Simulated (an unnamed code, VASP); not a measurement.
# Y: VASP beside the unnamed code

Contents of INCAR:

```
SYSTEM = Y
PREC = Accurate
ENCUT = 600
EDIFF = 1E-6
ISMEAR = 0
SIGMA = 0.1
LREAL = .False.
LASPH = .True.
NELM = 100
ALGO = Normal
ISIF = 3
LWAVE = .False.
LCHARG = .False.
GGA = PE
IBRION = 2
NSW = 80
EDIFFG = -0.05
```

KPOINTS

```
Automatic mesh
0
Gamma
  6 6 4
  0 0 0
```

POSCAR

```
Y
1.0
    4.1899830315      0.0000000000      0.0000000000
   -2.0949915158      3.6286317467      0.0000000000
    0.0000000000      0.0000000000      6.8855086730
Y
2
Direct
    0.3333333333      0.6666666667      0.2500000000
    0.6666666667      0.3333333333      0.7500000000
```

Input for the unnamed code:

```yaml
crystal:
  lattice:
    - [4.1899830315, 0.0, 0.0]
    - [-2.0949915158, 3.6286317467, 0.0]
    - [0.0, 0.0, 6.885508673]
  atoms:
    - { symbol: "Y", position: [0.3333333333, 0.6666666667, 0.25] }
    - { symbol: "Y", position: [0.6666666667, 0.3333333333, 0.75] }
basis:
  ecutwfc: 420
kpoints:
  mp_grid: { grid: [6, 6, 4] }
hamiltonian:
  xc: pbe
scf:
  occupations: { method: gaussian, width: 0.1 }
output:
  forces: true
  stress: true
  eigenvalues: true
relax:
  adjacent_minimum: "off"
  f_tol: 0.05
  max_steps: 60
  cell: { stress_tol: 0.5 }
```

Alike in both runs: task relaxation of cell and atoms; functional PBE; k mesh 6 × 6 × 4; occupations gaussian, width 0.1 eV; no spin polarisation.

```csv
,VASP,unnamed code
version,VASP 6.6.1,unnamed code
potentials or method,"VASP PAW PBE potentials, release 64 (Y_sv)","scalar-relativistic, plane waves, PAW"
plane-wave cutoff (eV),600,420
valence electrons in the cell,22,22
```

|  | VASP | unnamed code | unnamed code less VASP |
| --- | --- | --- | --- |
| gap on the k mesh at the Fermi level, each at its own relaxed structure (eV) | none | none | - |
| relaxed volume (Å³/atom) | 33.05 | 32.91 | -0.141 |
| relaxed cell length with the largest relative difference (Å) | 5.665 | 5.652 | -0.0122 |
| energy change over the relaxation (meV/atom) | -755 | -750 | +4.3 |

A gap of «none» marks a metal or a gap that the smearing closes.

Caveats: the volume moved by over 15 %.

Time and hardware:

|  | VASP | unnamed code |
| --- | --- | --- |
| wall time | not given | 22 s |
| run on | 1 core | 1 thread |
| processor | Intel Xeon Platinum 8488C (Sapphire Rapids) | Arm Neoverse N1 |
| launch command | `mpirun -np 1 vasp_std > vasp.out` | `dft run input.yaml --threads 1 --pin off --max-ram 1331MiB --backend cpu --events-out ev --progress --plain --runs-dir out` |

Each run was timed once on a shared host, so it is rough. The unnamed code's time covers its whole relaxation, of 7 steps. The unnamed code was a development build. These times show the scale of the cost.
